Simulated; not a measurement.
## NaH: the effect of functional

The system is NaH.

```
Na H
1.0
     0.00000    2.39019    2.39019
     2.39019    0.00000    2.39019
     2.39019    2.39019    0.00000
Na H
1 1
Direct
  0.00000 0.00000 0.00000
  0.50000 0.50000 0.50000
```

The cell isn't the ideal one: volume scaled by 0.94.

Alike in all runs:

```yaml
Program: an electronic-structure code
Task: single point
Potentials_or_basis: all-electron LAPW, scalar-relativistic
Basis_error_allowed: 0.001 eV/atom
k_mesh: 9 × 9 × 9
Occupations: fermi-dirac, width 0.05 eV
Spin: no spin polarisation
```

| functional | cutoff | gap on the mesh (eV) | pressure (GPa) |
| --- | --- | --- | --- |
| LDA | 157 eV (chosen from the basis error) | 3.78 | -1.4 |
| PBEsol | 158 eV (chosen from the basis error) | 3.93 | 0.2 |
| r2SCAN | 159 eV (chosen from the basis error) | ? | ? |

**Question.** What does the run with functional r2SCAN give?

**Answer.** gap on the mesh 4.73 eV; pressure 0.2 GPa.

Caveats: an odd mesh through Γ misses points on the zone boundary, where band edges often lie.

Wall time of the runs with 2 atoms in the input: PBEsol single point, 1.3 s; LDA single point, 1.5 s; r2SCAN single point, 2.2 s. They ran on one thread of Intel Xeon 6975P-C (Granite Rapids). This isn't a like-for-like benchmark. The hosts were shared with other jobs. The program was a development build.
